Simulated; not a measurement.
# Eigenvalues along a path: Ti2Pd

```
Ti Pd
1.0
    -1.49168    1.49168    4.85352
     1.49168   -1.49168    4.85352
     1.49168    1.49168   -4.85352
Ti Pd
2 1
Cartesian
  0.0000 0.0000 3.3004
  0.0000 0.0000 6.4066
  0.0000 0.0000 0.0000
```

The base volume is that of a database entry, so it needn't be at zero pressure; the structure needn't be the stable phase, at rest or compressed.

Computed with an electronic-structure code; functional PBE, scalar-relativistic. Settings: a Γ-centred 16×16×16 k mesh, Fermi–Dirac smearing of 0.05 eV, no spin polarisation. Methods: LAPW: all electrons, basis error target 1 meV/atom.

This run: volume at 0.9 of the series' base cell.

The structure type is held throughout; the real material can change phase at far lower pressure.

Path points, in fractions of the reciprocal vectors: Γ (0.000, 0.000, 0.000), X (0.000, 0.000, 0.500), P (0.250, 0.250, 0.250), N (0.000, 0.500, 0.000), M (0.500, 0.500, -0.500), S (0.274, 0.726, -0.274), S0 (-0.274, 0.274, 0.274). The distance column jumps between branches of the path. Levels in eV from the Fermi level; bands 18 to 30, counted from the lowest band of the run. The gap is zero, the pressure 22.8 GPa.

```
# k(1/Å) point b18 b19 b20 b21 b22 b23 b24 b25 b26 b27 b28 b29 b30
0.000 Γ -7.49 -5.71 -5.41 -3.65 -3.65 -3.23 -2.90 -1.77 1.10 1.18 1.34 1.34 2.00
0.248 - -7.20 -5.58 -5.27 -3.87 -3.80 -3.38 -2.51 -1.57 0.59 1.04 1.17 1.33 1.52
0.496 - -6.39 -5.19 -4.91 -4.22 -4.11 -3.80 -1.80 -1.20 -0.26 0.82 1.11 1.41 1.42
0.745 - -5.49 -4.58 -4.56 -4.47 -4.42 -4.09 -1.31 -0.94 -0.76 0.92 1.19 1.22 1.61
0.993 - -5.48 -4.84 -4.67 -4.41 -3.72 -3.18 -1.45 -0.82 -0.73 0.48 0.73 1.86 2.17
1.241 - -5.75 -4.94 -4.84 -4.52 -2.76 -2.19 -1.90 -0.77 -0.62 -0.25 0.95 2.14 2.96
1.489 X -5.86 -4.95 -4.90 -4.59 -2.13 -2.11 -1.81 -0.84 -0.75 -0.73 1.42 2.26 3.15
1.543 - -5.86 -4.95 -4.90 -4.59 -2.13 -2.11 -1.80 -0.96 -0.73 -0.61 1.37 2.26 3.14
1.597 - -5.85 -4.95 -4.90 -4.61 -2.12 -2.11 -1.78 -1.11 -0.73 -0.43 1.25 2.28 3.13
1.651 - -5.84 -4.95 -4.91 -4.62 -2.11 -2.11 -1.75 -1.24 -0.73 -0.23 1.07 2.30 3.10
1.705 - -5.83 -4.94 -4.91 -4.64 -2.11 -2.09 -1.70 -1.36 -0.73 -0.03 0.86 2.32 3.08
1.759 - -5.83 -4.93 -4.92 -4.66 -2.11 -2.09 -1.63 -1.46 -0.73 0.19 0.64 2.34 3.06
1.813 P -5.82 -4.93 -4.93 -4.66 -2.11 -2.08 -1.56 -1.56 -0.73 0.41 0.41 2.34 3.06
1.988 - -5.75 -4.94 -4.87 -4.61 -2.60 -2.03 -1.45 -1.45 -0.70 0.14 0.52 2.24 2.96
2.164 - -5.55 -5.00 -4.71 -4.49 -3.47 -1.92 -1.37 -1.16 -0.67 -0.47 0.67 1.90 2.55
2.339 - -5.24 -5.10 -4.47 -4.39 -4.28 -1.94 -1.30 -1.00 -0.69 -0.62 0.69 1.42 2.04
2.515 - -5.26 -5.03 -4.85 -4.21 -4.16 -2.40 -1.20 -0.97 -0.51 -0.13 0.62 1.01 1.61
2.690 - -5.57 -5.30 -4.48 -4.05 -4.00 -2.91 -1.09 -0.81 -0.39 0.42 0.52 0.86 1.35
2.866 N -5.72 -5.36 -4.30 -4.01 -3.89 -3.16 -1.03 -0.77 -0.34 0.46 0.68 1.00 1.28
3.050 - -5.73 -5.32 -4.24 -4.19 -3.87 -3.50 -1.11 -0.91 -0.25 0.52 0.74 1.03 1.30
3.233 - -5.84 -5.20 -4.64 -4.11 -4.05 -3.81 -1.40 -0.88 -0.37 0.70 0.82 1.04 1.05
3.417 - -6.27 -5.36 -4.69 -4.58 -3.79 -3.74 -1.82 -1.08 -0.17 0.92 0.95 0.97 1.11
3.600 - -6.88 -5.54 -5.08 -4.24 -3.68 -3.51 -2.30 -1.38 0.27 1.00 1.03 1.30 1.39
3.784 - -7.33 -5.65 -5.34 -3.85 -3.66 -3.30 -2.71 -1.66 0.81 1.20 1.21 1.26 1.66
3.968 Γ -7.49 -5.71 -5.41 -3.65 -3.65 -3.23 -2.90 -1.77 1.10 1.18 1.34 1.34 2.00
4.075 - -7.44 -5.72 -5.43 -3.65 -3.65 -3.22 -2.98 -1.73 1.01 1.14 1.22 1.22 2.16
4.183 - -7.29 -5.75 -5.47 -3.66 -3.66 -3.23 -3.22 -1.61 0.83 1.02 1.02 1.02 2.17
4.291 - -7.07 -5.78 -5.50 -3.67 -3.67 -3.62 -3.21 -1.42 0.64 0.83 0.83 0.84 2.08
4.399 - -6.81 -5.81 -5.50 -4.09 -3.68 -3.68 -3.21 -1.20 0.51 0.62 0.70 0.70 2.01
4.507 - -6.58 -5.83 -5.38 -4.58 -3.69 -3.69 -3.20 -1.00 0.43 0.44 0.61 0.61 1.95
4.615 M -6.50 -5.84 -5.21 -4.90 -3.70 -3.70 -3.20 -0.91 0.35 0.42 0.58 0.58 1.94
4.774 - -6.41 -5.78 -5.15 -4.92 -3.71 -3.61 -3.29 -0.93 0.40 0.44 0.64 0.69 1.94
4.933 - -6.21 -5.55 -5.00 -4.97 -3.76 -3.50 -3.33 -0.95 0.35 0.67 0.77 0.94 1.93
5.092 - -6.01 -5.15 -5.11 -4.68 -3.82 -3.77 -2.82 -0.93 0.28 0.88 0.89 1.21 1.90
5.251 - -5.87 -5.29 -4.62 -4.19 -4.01 -3.87 -2.18 -0.84 0.17 0.82 0.88 1.20 1.69
5.409 - -5.77 -5.40 -4.30 -4.19 -3.91 -3.51 -1.53 -0.67 -0.09 0.56 0.81 0.95 1.58
5.568 S -5.71 -5.42 -4.28 -4.14 -3.92 -2.96 -1.11 -0.70 -0.32 0.34 0.70 0.94 1.36
6.246 S0 -5.71 -5.42 -4.28 -4.14 -3.92 -2.96 -1.11 -0.70 -0.32 0.34 0.70 0.94 1.36
6.438 - -5.69 -5.32 -4.26 -4.26 -3.89 -3.03 -1.11 -0.98 -0.03 0.08 0.55 1.08 1.33
6.630 - -5.77 -5.08 -4.77 -4.11 -3.81 -3.74 -1.07 -0.91 -0.60 0.49 0.57 0.90 1.12
6.822 - -6.17 -5.29 -4.73 -4.44 -3.85 -3.74 -1.50 -1.04 -0.45 0.77 0.88 0.92 0.95
7.014 - -6.82 -5.51 -4.99 -4.30 -3.68 -3.56 -2.13 -1.35 0.14 1.01 1.01 1.12 1.33
7.206 - -7.31 -5.64 -5.32 -3.88 -3.66 -3.32 -2.65 -1.65 0.78 1.22 1.23 1.24 1.58
7.398 Γ -7.49 -5.71 -5.41 -3.65 -3.65 -3.23 -2.90 -1.77 1.10 1.18 1.34 1.34 2.00
```

Run time: the run behind this (3 atoms in its input) took 2.8 min (wall time) on one thread of AMD EPYC 7R43 (Zen 3), with a peak memory of 1.5 GiB. Command: `dft run input.yaml --threads 1 --pin off --max-ram 3072MiB --backend cpu --events-out ev --progress --plain --runs-dir out`. The host was shared, and the program was a development build.
